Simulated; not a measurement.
SnS2 (P6_3mc) from a database structure, relaxed with r2SCAN+rVV10, was run in a plane-wave code under altered settings. All numbers are computed, without spin polarisation but where a row says otherwise.

```
Sn S
1.0
     3.66087    0.00000    0.00000
    -1.83043    3.17041    0.00000
     0.00000    0.00000   11.93995
Sn S
2 4
Cartesian
  0.0000 2.1136 7.4629
  1.8304 1.0568 1.4929
  1.8304 1.0568 8.9264
  0.0000 2.1136 2.9564
  0.0000 0.0000 0.0282
  0.0000 0.0000 5.9982
```

The base run's other keys:
```yaml
kpoints:
  mp_grid: { grid: [6, 6, 2] }
hamiltonian:
  xc: pbe
scf:
  occupations: { method: fixed }
  n_extra_bands: 5
```

It takes 7 iterations with 2691 plane waves at 420 eV and 14 k points, and leaves a mean stress of +3.12 GPa. The gap over this mesh is 1.300 eV. It ran on 4 threads of Intel(R) Xeon(R) Processor @ 2.50GHz (Skylake/Cascade Lake) (shared host).

Outcomes, with energy and stress as changes against the base:
```csv
setting,outcome,ΔF (meV/atom),Δ mean stress (GPa),gap on the mesh (eV),iterations,wall time
scf.n_extra_bands: 1,converged,0.0,0.00,1.300,7,2.7 s
scf.mixing.beta: 0.05,converged,0.0,0.00,1.300,10,3.3 s
hamiltonian.xc: r2scan (cutoff then 500 eV),converged,–,-2.22,1.601,7,5.9 s
scf.mixing.preconditioner: none,converged,0.0,0.00,1.300,8,3.2 s
scf.occupations: methfessel_paxton 0.001,converged,0.0,0.00,1.300,7,3.1 s
scf.occupations: cold 0.001,converged,0.0,0.00,1.300,7,2.9 s
crystal.symmetry.detect: false,converged,0.0,0.00,1.300,7,7.7 s
basis.xc_grid: 1,converged,0.0,0.00,1.300,7,3 s
accuracy: high,converged,0.0,0.00,1.300,10,3.8 s
scf.mixing.ndim: 2,converged,0.0,0.00,1.300,7,2.6 s
scf.eigensolver.kind: dense,cut off,–,–,–,–,66 s
basis.ecutwfc: 160,"converged, warned",+9445,+0.77,0.898,8,1.6 s
```
A dash marks a value that wasn't obtained or can't be compared. «Cut off» means the job's short time limit, which needn't be the setting's fault. Stress is positive in compression. The base took 3.6 s.

- hamiltonian.xc: r2scan. The cutoff follows the functional, from 420 to 500 eV. The mean stress moves by -2.22 GPa and the gap on the mesh by +0.301 eV (to 1.601). It's another functional on the same cell, so totals aren't comparable.
- scf.eigensolver.kind: dense. The run had no result when its short time limit came, before the first iteration ended.
- basis.ecutwfc: 160. 637 plane waves in place of 2691. The free energy moves by +9445 meV an atom, the mean stress by +0.77 GPa (single components by up to 2.1) and the gap on the mesh by -0.402 eV (to 0.898). The basis is too small: these are errors of the cutoff. Warned: cutoff below recommended.

Within 1 meV an atom, 0.1 GPa and 0.005 eV of the base stay: scf.n_extra_bands: 1; scf.mixing.beta: 0.05; scf.mixing.preconditioner: none; scf.occupations: methfessel_paxton 0.001; scf.occupations: cold 0.001; crystal.symmetry.detect: false; basis.xc_grid: 1; accuracy: high; scf.mixing.ndim: 2.

Spin-orbit coupling is left out, which matters wherever the heavy atoms make up the band edges.
